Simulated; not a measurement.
**LaAlGe: the effect of functional**

Crystal: LaAlGe.

```xyz
6
Lattice="-2.1680 2.1680 7.4140 2.1680 -2.1680 7.4140 2.1680 2.1680 -7.4140" Properties=species:S:1:pos:R:3 pbc="T T T"
La    0.0000    2.1680    0.0000
La    0.0000    0.0000   11.1210
Ge    0.0000    2.1680    6.1684
Ge    0.0000    0.0000    2.4614
Al    2.1680    0.0000    1.2203
Al    0.0000    0.0000    4.9273
```

Alike in all runs:

| Item | Value |
| --- | --- |
| Program | unnamed code |
| Task | projected density of states |
| Potentials or basis | built-in PAW |
| k mesh | 9 × 9 × 9 |
| Occupations | fermi-dirac, width 0.05 eV |
| Spin | no spin polarisation |

```csv
functional,cutoff,pressure (GPa),largest force (eV/Å)
LDA,420 eV (not typed: the program's choice for these potentials),-3.3,0.07
PBEsol,420 eV (not typed: the program's choice for these potentials),?,?
r2SCAN,500 eV (not typed: the program's choice for these potentials),1.0,0.08
```

What does the run with functional PBEsol give?

Pressure -1.4 GPa; largest force 0.08 eV/Å.

Caveats: the PAW data sets come from PBE, with cores solved anew for the run's functional, which leaves a small shift of forces and pressure; the density of states is complete only up to the lowest level of the last band computed; the magnetic or orbital state may not be the lowest (some runs).

Time and hardware: 3 timed runs behind this (inputs of 6 atoms) took 53 s to 1.9 min of wall time each, on 2 threads of Intel Xeon Platinum 8375C (Ice Lake). Launch command: `dft run input.yaml --threads 2 --pin off --max-ram 5632MiB --backend cpu --events-out ev --progress --plain --runs-dir out`. The hosts were shared, and the program was a development build.
